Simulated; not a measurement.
# HgS: which structure is lowest, part 4 of 4

Which of 2 starting structures gives the lowest energy for HgS? Each is relaxed alike.

DFT PBE, scalar-relativistic, plane waves, PAW. Earlier steps stand in the parts before.

### Step 7. Changed: occupations.width 0.1

The input, input.yaml:

```yaml
crystal:
  lattice:
    - [4.4307081365, 0.0, 0.0]
    - [-2.2153540683, 3.837105803, 0.0]
    - [0.0, 0.0, 9.745591]
  atoms:
    - { symbol: Hg, position: [0.24155, 0.0, 0.66666667] }
    - { symbol: Hg, position: [0.75845, 0.75845, 0.0] }
    - { symbol: Hg, position: [0.0, 0.24155, 0.33333333] }
    - { symbol: S, position: [0.543488, 0.0, 0.16666667] }
    - { symbol: S, position: [0.456512, 0.456512, 0.5] }
    - { symbol: S, position: [0.0, 0.543488, 0.83333333] }
basis:
  ecutwfc: 420
kpoints:
  mp_grid: { grid: [6, 6, 4] }
hamiltonian:
  xc: pbe
scf:
  occupations: { method: gaussian, width: 0.1 }
output:
  forces: true
  eigenvalues: true
  stress: true
relax:
  adjacent_minimum: "off"
  f_tol: 0.01
  max_steps: 80
  cell: { stress_tol: 0.05 }
```

Command:

```console
$ dft run input.yaml --threads 1 --pin off --max-ram 2560MiB --backend cpu --events-out ev --progress --plain --runs-dir out
```

Output:

```text
Warning: RAYON_NUM_THREADS=1 ignored (pool sized by the plan → 1); use --threads N
Engine: dft, x86_64-unknown-linux-gnu
Pseudopotentials: kind: paw
Pseudopotential: Hg, paw, valence charge 20, recommended cutoff 420 eV (normal), Hg.paw
Pseudopotential: S, paw, valence charge 6, recommended cutoff 420 eV (normal), S.paw
Functional definition: PBE
  parameter kappa = 0.804
  parameter beta = 0.06672455060314922
  exchange = pbe_x(kappa = kappa, mu = beta*pi^2/3)
  correlation = pbe_c(beta = beta)
Crystal: 6 atoms, lattice volume = 165.686 Å³
Basis set: ecut = 420 eV, 3267 PW (Γ), exchange–correlation on 60×60×144 points (8 copies of the dense FFT grid, shifted against one another)
Bands: 47, of which v1, the nominal top of the filled ones, is band 39 counted from 1 (38 counted from 0)
Symmetry: 6 space group operations
Space group: P3221 (ITA 154), of the structure as read, at distance tolerance 5.5e-5 Å
k-points: 24 of 144 (time reversal used)
Non-local potential: Hg, projectors of the file, l = 0: 3, l = 1: 2, l = 2: 2, l = 3: 1
Non-local potential: S, projectors of the file, l = 0: 2, l = 1: 2, l = 2: 2
PAW form: soft (Blöchl's): semilocal exchange-correlation on the pseudo side does not see the compensation charge
PAW one-centre angular grid: Hg, 590 points (default); XC on 64 Gauss nodes
PAW one-centre angular grid: S, 110 points (default); XC on 64 Gauss nodes
Initial density: superposition of atomic densities (neutral atoms: chi_scale 0, normalization atom), corrected by the library's trained network
Initial wavefunctions: pseudopotential atomic-orbital guess
Functional: x = pbe(κ = 0.804, μ = 0.2195149727645171), c = pbe(β = 0.06672455060314922)
SCF iter   1: F=—  HF=-44147.461387 eV  |F-HF|=—  |Δ(HF+E_count)|=         —  Δρ=1.28e-3  dr2=2.39e-3  ethr=1.77e-3  ⟨swp⟩=7.7  Hψ=4718  notcnv=0
preconditioner: auto → Resta (q_TF=auto, 2.406 Å⁻¹)  ε∞=5.6  [insulator: Δε(μ)=1.687 eV  Ē_g=9.891 eV  σ=0.100 eV  W_gap=1.00  n_scr=36 (ndim 8)  ℏωp=21.2 eV  f_vac=0.078  D(μ)=0.00/eV (n_scr^D=0)  ε∞_Penn≈5.6]
SCF iter   2: F=—  HF=-44147.462344 eV  |F-HF|=—  |Δ(HF+E_count)|=   9.57e-4  Δρ=6.66e-4  dr2=3.50e-4  ethr=3.07e-6  ⟨swp⟩=2.0  Hψ=1968  notcnv=0
SCF iter   3: F=—  HF=-44147.462805 eV  |F-HF|=—  |Δ(HF+E_count)|=   4.61e-4  Δρ=2.29e-4  dr2=6.24e-5  ethr=4.49e-7  ⟨swp⟩=2.0  Hψ=1376  notcnv=0
SCF iter   4: F=—  HF=-44147.462992 eV  |F-HF|=—  |Δ(HF+E_count)|=   1.88e-4  Δρ=4.39e-5  dr2=3.40e-6  ethr=8.00e-8  ⟨swp⟩=2.0  Hψ=1682  notcnv=0
SCF iter   5: F=—  HF=-44147.462997 eV  |F-HF|=—  |Δ(HF+E_count)|=   4.75e-6  Δρ=1.46e-5  dr2=4.74e-7  ethr=4.36e-9  ⟨swp⟩=2.0  Hψ=1697  notcnv=0
SCF iter   6: F=-44147.462998 eV  HF=-44147.462998 eV  |F-HF|=1.99e-8  |Δ(HF+E_count)|=   5.92e-7  Δρ=3.58e-6  dr2=2.63e-8  ethr=1.28e-10  ⟨swp⟩=9.2  Hψ=4837  notcnv=0
SCF 1 converged in 6 iterations: F = -44147.462998 eV  dr2 = 2.63e-8
relax step   1: F+E_penalty+E_count = -44147.46299786 eV  Δ(F+E_penalty+E_count) = +0.000e0 eV  max|allowed force component| = 1.299e-1 eV/Å  Δτ_max = 0.0000 Å  P = -0.495 GPa  Ω = 165.686 Å³  (6 SCF iters, dr2 threshold 1.00e-7 eV, accepted)
Crystal: 6 atoms, lattice volume = 165.473 Å³
Initial density: handed on by an earlier stage of this run
Initial wavefunctions: those handed on with the density
iter 1 solved again at ethr=1.30e-6 eV; its pass at ethr=3.10e-3 eV (dr2=1.02e-3 eV) is discarded
SCF iter   1: F=—  HF=-44147.467834 eV  |F-HF|=—  |Δ(HF+E_count)|=         —  Δρ=1.09e-3  dr2=9.98e-4  ethr=1.30e-6  ⟨swp⟩=2.5  Hψ=4854  notcnv=0
preconditioner: auto → Resta (q_TF=auto, 2.407 Å⁻¹)  ε∞=5.6  [insulator: Δε(μ)=1.757 eV  Ē_g=9.926 eV  σ=0.100 eV  W_gap=1.00  n_scr=36 (ndim 8)  ℏωp=21.2 eV  f_vac=0.077  D(μ)=0.00/eV (n_scr^D=0)  ε∞_Penn≈5.6]
SCF iter   2: F=—  HF=-44147.467653 eV  |F-HF|=—  |Δ(HF+E_count)|=   1.81e-4  Δρ=5.39e-4  dr2=1.76e-4  ethr=1.28e-6  ⟨swp⟩=2.2  Hψ=1713  notcnv=0
SCF iter   3: F=—  HF=-44147.467735 eV  |F-HF|=—  |Δ(HF+E_count)|=   8.18e-5  Δρ=1.31e-4  dr2=1.47e-5  ethr=2.26e-7  ⟨swp⟩=2.5  Hψ=1715  notcnv=0
SCF iter   4: F=—  HF=-44147.467739 eV  |F-HF|=—  |Δ(HF+E_count)|=   4.39e-6  Δρ=2.09e-5  dr2=1.03e-6  ethr=1.89e-8  ⟨swp⟩=2.4  Hψ=1770  notcnv=0
SCF iter   5: F=-44147.467740 eV  HF=-44147.467740 eV  |F-HF|=6.60e-8  |Δ(HF+E_count)|=   5.35e-7  Δρ=7.35e-6  dr2=9.70e-8  ethr=7.69e-10  ⟨swp⟩=5.7  Hψ=4398  notcnv=0
SCF 2 converged in 5 iterations: F = -44147.467740 eV  dr2 = 9.70e-8
relax step   2: F+E_penalty+E_count = -44147.46773982 eV  Δ(F+E_penalty+E_count) = -4.742e-3 eV  max|allowed force component| = 2.585e-2 eV/Å  Δτ_max = 0.0152 Å  P = -0.008 GPa  Ω = 165.473 Å³  energy of the carried Pulay correction = +3.698e-5 eV  (5 SCF iters, dr2 threshold 6.00e-7 eV, accepted)
Crystal: 6 atoms, lattice volume = 167.097 Å³
iter 1 solved again at ethr=1.69e-6 eV; its pass at ethr=3.10e-3 eV (dr2=1.32e-3 eV) is discarded
SCF iter   1: F=—  HF=-44147.468792 eV  |F-HF|=—  |Δ(HF+E_count)|=         —  Δρ=1.39e-3  dr2=1.10e-3  ethr=1.69e-6  ⟨swp⟩=2.0  Hψ=5034  notcnv=0
preconditioner: auto → Resta (q_TF=auto, 2.403 Å⁻¹)  ε∞=5.5  [insulator: Δε(μ)=1.807 eV  Ē_g=9.928 eV  σ=0.100 eV  W_gap=1.00  n_scr=36 (ndim 8)  ℏωp=21.1 eV  f_vac=0.081  D(μ)=0.00/eV (n_scr^D=0)  ε∞_Penn≈5.5]
SCF iter   2: F=—  HF=-44147.468704 eV  |F-HF|=—  |Δ(HF+E_count)|=   8.79e-5  Δρ=7.37e-4  dr2=3.31e-4  ethr=1.41e-6  ⟨swp⟩=1.0  Hψ=1128  notcnv=0
SCF iter   3: F=—  HF=-44147.468712 eV  |F-HF|=—  |Δ(HF+E_count)|=   7.95e-6  Δρ=8.14e-5  dr2=1.11e-5  ethr=4.24e-7  ⟨swp⟩=2.8  Hψ=1742  notcnv=0
SCF iter   4: F=—  HF=-44147.468822 eV  |F-HF|=—  |Δ(HF+E_count)|=   1.11e-4  Δρ=2.68e-5  dr2=1.54e-6  ethr=1.43e-8  ⟨swp⟩=3.0  Hψ=2040  notcnv=0
SCF iter   5: F=—  HF=-44147.468823 eV  |F-HF|=—  |Δ(HF+E_count)|=   1.15e-6  Δρ=8.42e-6  dr2=1.17e-7  ethr=1.98e-9  ⟨swp⟩=2.1  Hψ=1647  notcnv=0
SCF iter   6: F=-44147.468823 eV  HF=-44147.468823 eV  |F-HF|=1.13e-8  |Δ(HF+E_count)|=   1.07e-7  Δρ=2.04e-6  dr2=7.68e-9  ethr=5.36e-11  ⟨swp⟩=4.2  Hψ=3835  notcnv=0
SCF 3 converged in 6 iterations: F = -44147.468823 eV  dr2 = 7.68e-9
relax step   3: F+E_penalty+E_count = -44147.46882340 eV  Δ(F+E_penalty+E_count) = -1.084e-3 eV  max|allowed force component| = 8.368e-3 eV/Å  Δτ_max = 0.0200 Å  P = +0.072 GPa  Ω = 167.097 Å³  energy of the carried Pulay correction = -2.446e-4 eV  (6 SCF iters, dr2 threshold 4.18e-8 eV, accepted)
Crystal: 6 atoms, lattice volume = 168.226 Å³
Basis set: ecut = 420 eV, 3327 PW (Γ), exchange–correlation on 60×60×144 points (8 copies of the dense FFT grid, shifted against one another)
iter 1 solved again at ethr=1.31e-6 eV; its pass at ethr=3.10e-3 eV (dr2=1.02e-3 eV) is discarded
SCF iter   1: F=—  HF=-44147.468794 eV  |F-HF|=—  |Δ(HF+E_count)|=         —  Δρ=1.10e-3  dr2=6.51e-4  ethr=1.31e-6  ⟨swp⟩=2.0  Hψ=4933  notcnv=0
preconditioner: auto → Resta (q_TF=auto, 2.400 Å⁻¹)  ε∞=5.5  [insulator: Δε(μ)=1.840 eV  Ē_g=9.920 eV  σ=0.100 eV  W_gap=1.00  n_scr=36 (ndim 8)  ℏωp=21.0 eV  f_vac=0.085  D(μ)=0.00/eV (n_scr^D=0)  ε∞_Penn≈5.5]
SCF iter   2: F=—  HF=-44147.468710 eV  |F-HF|=—  |Δ(HF+E_count)|=   8.33e-5  Δρ=5.65e-4  dr2=1.88e-4  ethr=8.35e-7  ⟨swp⟩=1.0  Hψ=1128  notcnv=0
SCF iter   3: F=—  HF=-44147.468701 eV  |F-HF|=—  |Δ(HF+E_count)|=   9.48e-6  Δρ=5.46e-5  dr2=6.35e-6  ethr=2.41e-7  ⟨swp⟩=3.0  Hψ=1811  notcnv=0
SCF iter   4: F=—  HF=-44147.468794 eV  |F-HF|=—  |Δ(HF+E_count)|=   9.26e-5  Δρ=1.84e-5  dr2=6.92e-7  ethr=8.14e-9  ⟨swp⟩=2.6  Hψ=1718  notcnv=0
SCF iter   5: F=—  HF=-44147.468794 eV  |F-HF|=—  |Δ(HF+E_count)|=   6.25e-7  Δρ=3.78e-6  dr2=2.57e-8  ethr=8.88e-10  ⟨swp⟩=2.0  Hψ=1714  notcnv=0
SCF iter   6: F=-44147.468794 eV  HF=-44147.468794 eV  |F-HF|=3.35e-9  |Δ(HF+E_count)|=   3.53e-8  Δρ=1.11e-6  dr2=2.60e-9  ethr=1.90e-11  ⟨swp⟩=4.2  Hψ=3751  notcnv=0
SCF 4 converged in 6 iterations: F = -44147.468794 eV  dr2 = 2.60e-9
relax step   4: F+E_penalty+E_count = -44147.46879419 eV  Δ(F+E_penalty+E_count) = +2.921e-5 eV  max|allowed force component| = 1.347e-2 eV/Å  Δτ_max = 0.0174 Å  P = +0.025 GPa  Ω = 168.226 Å³  energy of the carried Pulay correction = -4.388e-4 eV  (6 SCF iters, dr2 threshold 1.48e-8 eV, accepted)
Crystal: 6 atoms, lattice volume = 168.999 Å³
iter 1 solved again at ethr=2.50e-7 eV; its pass at ethr=3.10e-3 eV (dr2=1.95e-4 eV) is discarded
SCF iter   1: F=—  HF=-44147.468626 eV  |F-HF|=—  |Δ(HF+E_count)|=         —  Δρ=3.49e-4  dr2=1.06e-4  ethr=2.50e-7  ⟨swp⟩=2.6  Hψ=4813  notcnv=0
preconditioner: auto → Resta (q_TF=auto, 2.398 Å⁻¹)  ε∞=5.5  [insulator: Δε(μ)=1.832 eV  Ē_g=9.914 eV  σ=0.100 eV  W_gap=1.00  n_scr=36 (ndim 8)  ℏωp=21.0 eV  f_vac=0.087  D(μ)=0.00/eV (n_scr^D=0)  ε∞_Penn≈5.5]
SCF iter   2: F=—  HF=-44147.468617 eV  |F-HF|=—  |Δ(HF+E_count)|=   9.20e-6  Δρ=1.92e-4  dr2=3.46e-5  ethr=1.36e-7  ⟨swp⟩=1.0  Hψ=1128  notcnv=0
SCF iter   3: F=—  HF=-44147.468699 eV  |F-HF|=—  |Δ(HF+E_count)|=   8.20e-5  Δρ=2.08e-5  dr2=8.24e-7  ethr=4.44e-8  ⟨swp⟩=2.0  Hψ=1776  notcnv=0
SCF iter   4: F=—  HF=-44147.468725 eV  |F-HF|=—  |Δ(HF+E_count)|=   2.59e-5  Δρ=8.38e-6  dr2=1.19e-7  ethr=1.06e-9  ⟨swp⟩=2.0  Hψ=1655  notcnv=0
SCF iter   5: F=—  HF=-44147.468725 eV  |F-HF|=—  |Δ(HF+E_count)|=   9.94e-8  Δρ=2.77e-6  dr2=1.26e-8  ethr=1.53e-10  ⟨swp⟩=2.0  Hψ=1704  notcnv=0
SCF iter   6: F=-44147.468725 eV  HF=-44147.468725 eV  |F-HF|=7.06e-10  |Δ(HF+E_count)|=   1.19e-8  Δρ=4.98e-7  dr2=3.86e-10  ethr=1.45e-11  ⟨swp⟩=4.0  Hψ=3744  notcnv=0
SCF 5 converged in 6 iterations: F = -44147.468725 eV  dr2 = 3.86e-10
relax step   5: F+E_penalty+E_count = -44147.46872468 eV  Δ(F+E_penalty+E_count) = +6.951e-5 eV  max|allowed force component| = 8.745e-3 eV/Å  Δτ_max = 0.0065 Å  P = -0.016 GPa  Ω = 168.999 Å³  energy of the carried Pulay correction = -5.709e-4 eV  (6 SCF iters, dr2 threshold 1.13e-8 eV, accepted)
Initial wavefunctions: pseudopotential atomic-orbital guess (no wavefunctions were taken with the density)
iter 1 solved again at ethr=5.01e-7 eV; its pass at ethr=3.10e-3 eV (dr2=3.91e-4 eV) is discarded
SCF iter   1: F=—  HF=-44147.466860 eV  |F-HF|=—  |Δ(HF+E_count)|=         —  Δρ=2.15e-4  dr2=2.08e-6  ethr=5.01e-7  ⟨swp⟩=3.0  Hψ=7204  notcnv=0
preconditioner: auto → Resta (q_TF=auto, 2.398 Å⁻¹)  ε∞=5.5  [insulator: Δε(μ)=1.834 eV  Ē_g=9.914 eV  σ=0.100 eV  W_gap=1.00  n_scr=36 (ndim 8)  ℏωp=21.0 eV  f_vac=0.087  D(μ)=0.00/eV (n_scr^D=0)  ε∞_Penn≈5.5]
SCF iter   2: F=—  HF=-44147.468686 eV  |F-HF|=—  |Δ(HF+E_count)|=   1.83e-3  Δρ=1.09e-4  dr2=5.00e-7  ethr=2.67e-9  ⟨swp⟩=2.0  Hψ=1751  notcnv=0
SCF iter   3: F=—  HF=-44147.469270 eV  |F-HF|=—  |Δ(HF+E_count)|=   5.84e-4  Δρ=7.90e-6  dr2=8.73e-9  ethr=6.41e-10  ⟨swp⟩=2.0  Hψ=1767  notcnv=0
SCF iter   4: F=—  HF=-44147.469273 eV  |F-HF|=—  |Δ(HF+E_count)|=   2.83e-6  Δρ=7.97e-7  dr2=7.67e-10  ethr=1.12e-11  ⟨swp⟩=2.0  Hψ=1760  notcnv=0
SCF iter   5: F=—  HF=-44147.469273 eV  |F-HF|=—  |Δ(HF+E_count)|=   6.51e-9  Δρ=2.26e-7  dr2=1.83e-10  ethr=1.00e-12  ⟨swp⟩=2.0  Hψ=1772  notcnv=0
SCF iter   6: F=-44147.469273 eV  HF=-44147.469273 eV  |F-HF|=2.18e-11  |Δ(HF+E_count)|=  8.00e-11  Δρ=1.13e-7  dr2=3.82e-11  ethr=1.00e-12  ⟨swp⟩=4.7  Hψ=3854  notcnv=0
SCF 6 converged in 6 iterations: F = -44147.469273 eV  dr2 = 3.82e-11
relax step   6: F+E_penalty+E_count = -44147.46927252 eV  Δ(F+E_penalty+E_count) = -5.478e-4 eV  max|allowed force component| = 8.708e-3 eV/Å  Δτ_max = 0.0000 Å  P = -0.018 GPa  Ω = 168.999 Å³  stress off target by 3.53e-2 GPa  SCF on the basis re-selected at this cell (its energy is not comparable with the rows above)  (6 SCF iters)
basis re-selected at this cell: Δ(F+E_penalty+E_count) = -5.478e-4 eV, ΔP = -0.001 GPa vs the last step (what re-selecting the basis moved, of the pressure what is left beyond the Pulay correction that the steps carried, after the strain that the cell walked since its last selection, with what the two solves' SCF thresholds leave and, on support functions, any second-order correction that the steps lacked; it is no measure of the basis error at this ecutwfc). This SCF's stress stands 3.53e-2 GPa from its target on what of the cell is left free (relax.cell.stress_tol is 5.00e-2 GPa) and its largest allowed force component is 8.71e-3 eV/Å (relax.f_tol is 1.00e-2 eV/Å): within both
SCF converged after 6 iterations
Free energy (F): -44147.469273 eV
Harris-Foulkes:  -44147.469273 eV  (|F-HF|=2.18e-11)
Internal energy: -44147.469273 eV  (E = F + TS)
E sigma→0 (E₀):  -44147.469273 eV
Fermi energy:    7.145121 eV
--- Per-component energies (eV) ---
  E_band       = -1605.546088
  E_kinetic    = 2125.604112
  E_local      = -10790.484396  (includes V_loc(G=0)·N_el)
  E_nonlocal   = 302.840128
  E_hartree    = 4569.607355
  E_xc         = -949.572238
  E_vxc        = -1044.847710  (∫ρ·V_xc dr)
  E_paw        = -31633.387107  (= ΣΔE_a)
  E_vpaw       = -1337.875657  (= ΣTr[D̂ρ^β])
  E_aug_tail   = 0.002756  (compensation charges beyond the density's cutoff)
  E_ewald      = -7772.079883
  E_smearing   = -0.000000  (= −TS)
  E_closure    = -0.000000  (closes the sum)
  Σ components = -44147.469273   (vs F -44147.469273, Δ=0.00e0)
--- Forces (eV/Å), atoms counted from 1 ---
  atom   1  Hg    -0.00635195    -0.00000000     0.00000000
  atom   2  Hg     0.00317597     0.00550095     0.00000000
  atom   3  Hg     0.00317597    -0.00550095     0.00000000
  atom   4  S     -0.00870779    -0.00000000    -0.00000000
  atom   5  S      0.00435389     0.00754116    -0.00000000
  atom   6  S      0.00435389    -0.00754116     0.00000000
  max |Σ_I F_I| component: 4.68e-17 eV/Å
--- Stress (GPa, compression-positive) ---
       -0.008743      -0.000000       0.000000
       -0.000000      -0.008743      -0.000000
        0.000000      -0.000000      -0.035343
  P = ⅓ Tr σ = -0.0176 GPa (-0.176 kbar)
--- Band table (eV; the first three rows and the last of 24) ---
  k-point 0: bands = ["-107.7335", "-107.7335", "-107.7335", "-56.3253", "-56.3253", "-56.3239", "-56.1202", "-56.1199", "-56.1199", "-56.1084", "-56.1084", "-56.1080", "-6.4050", "-5.5460", "-5.5460", "-0.6328", "-0.6328", "-0.1275", "-0.0780", "-0.0780", "0.1244", "0.2910", "0.3660", "0.3660", "0.5729", "0.5729", "0.5939", "0.5939", "0.6810", "0.6913", "2.6547", "2.6547", "4.5303", "4.6600", "5.0133", "5.0133", "6.1390", "6.1903", "6.1903", "8.0591", "9.7517", "9.7517", "10.9099", "10.9099", "11.7553", "12.7407", "12.7407"]
  k-point 1: bands = ["-107.7335", "-107.7335", "-107.7335", "-56.3257", "-56.3248", "-56.3240", "-56.1202", "-56.1200", "-56.1199", "-56.1085", "-56.1083", "-56.1080", "-6.3414", "-5.8761", "-5.2567", "-1.0055", "-0.3334", "-0.1758", "-0.0202", "0.0067", "0.1915", "0.2651", "0.2759", "0.3731", "0.5570", "0.5684", "0.6070", "0.6279", "0.6718", "0.6838", "2.6191", "2.8562", "3.9638", "4.9805", "4.9989", "5.0517", "6.1449", "6.1708", "6.2258", "8.2800", "9.4226", "9.6027", "10.8232", "11.5305", "11.7968", "12.3555", "13.2400"]
  k-point 2: bands = ["-107.7335", "-107.7335", "-107.7335", "-56.3258", "-56.3243", "-56.3243", "-56.1201", "-56.1201", "-56.1198", "-56.1086", "-56.1081", "-56.1081", "-6.1574", "-6.1574", "-5.1359", "-1.1676", "-0.2450", "-0.2450", "0.1336", "0.1473", "0.1645", "0.1645", "0.3017", "0.3017", "0.5551", "0.5568", "0.6453", "0.6453", "0.6612", "0.6612", "2.6243", "3.3166", "3.3166", "4.9980", "5.0792", "5.0792", "6.1245", "6.2196", "6.2196", "8.8239", "8.8239", "9.4692", "10.8653", "11.9148", "11.9148", "12.6357", "12.6357"]
  k-point 23: bands = ["-107.7335", "-107.7335", "-107.7335", "-56.3258", "-56.3244", "-56.3244", "-56.1202", "-56.1202", "-56.1199", "-56.1085", "-56.1082", "-56.1082", "-5.8808", "-5.8808", "-5.2652", "-1.0591", "-0.1116", "-0.1116", "0.1318", "0.2488", "0.2488", "0.3157", "0.4040", "0.4040", "0.6021", "0.6036", "0.6590", "0.6590", "0.7370", "0.7370", "2.7677", "2.7677", "2.8126", "4.2308", "4.2308", "4.5105", "5.0204", "5.0204", "5.6920", "9.4242", "9.7424", "9.7424", "11.1051", "11.1051", "11.4107", "12.3262", "12.9126"]
--- Relaxed structure (5 steps of the walk, 5 accepted, 1 SCFs on fresh bases) ---
  F+E_penalty+E_count = -44147.46927252 eV   max|allowed force component| = 8.708e-3 eV/Å   (the final SCF, on the basis selected at the relaxed cell)
  cell:  # Å, volume = 168.9992 Å³
    - [4.468667574718636, 2.9114752285715745e-11, -1.6537493292418132e-18]
    - [-2.234333787384532, 3.8699796407595772, 4.819829851856922e-19]
    - [-3.637514384313333e-18, -8.759657459947634e-19, 9.7723239250716]
  atoms:
    - { symbol: Hg, position: [0.2302379245482499, -8.479336816456997e-19, 0.6666666666666666] }
    - { symbol: Hg, position: [0.7697620754517499, 0.76976207545175, -1.2828641810643018e-19] }
    - { symbol: Hg, position: [-2.74465160451657e-17, 0.23023792454824993, 0.3333333333333333] }
    - { symbol: S, position: [0.5542682874885717, 3.650882083262535e-19, 0.16666666666666666] }
    - { symbol: S, position: [0.4457317125114282, 0.44573171251142824, 0.5] }
    - { symbol: S, position: [-5.4738502305099786e-17, 0.5542682874885718, 0.8333333333333335] }
```

Run time: 77 s. Hardware: 1 thread of Intel Xeon Platinum 8375C at 2.90GHz (Ice Lake), shared host; peak memory 0.5 GiB.

| run | ending | energy change | pressure (GPa) | gap (eV) | force (eV/Å) | cycles | time |
| --- | --- | --- | --- | --- | --- | --- | --- |
| step 6 | converged | 0 | 0.0 | 1.83 | 0.01 | - | 89 s |
| variant | converged | 0.0 meV/atom (σ→0) | 0.0 | 1.83 | 0.01 | - | 77 s |

The changed input (smearing) leaves the energy the same to the digits printed.

### Step 8. Results

The summary covers parts 1 to 4.

Formation energies count from the elements, computed with the same settings in runs not shown here.

| candidate | start | space group at the end | atoms | volume (Å³/atom) | energy above the lowest (meV/atom) | gap on the mesh (eV) | formation energy (eV/atom) |
| --- | --- | --- | --- | --- | --- | --- | --- |
| B | structure listed in a database for this formula (P3_221, No. 154) | P3_221 | 6 | 28.17 | 0.0 | 1.83 | -0.161 |
| A | structure listed in a database for this formula (F-43m, No. 216) | F-43m | 2 | 26.90 | 6.0 | 0.00 | -0.155 |

What this shows: The lowest is B, in P3_221; A follows 6 meV/atom higher. Other structures, not tried here, may lie lower. With -0.16 eV/atom the lowest lies under the elements, which doesn't yet make it stable against other compounds of them. These runs have no spin-orbit coupling; with Hg it would split and shift bands.

These are semilocal Kohn-Sham gaps, which aren't the measured quantity. Such gaps usually fall short of the measured ones; spin-orbit coupling, left out here, narrows gaps with Hg, so the two errors partly cancel.
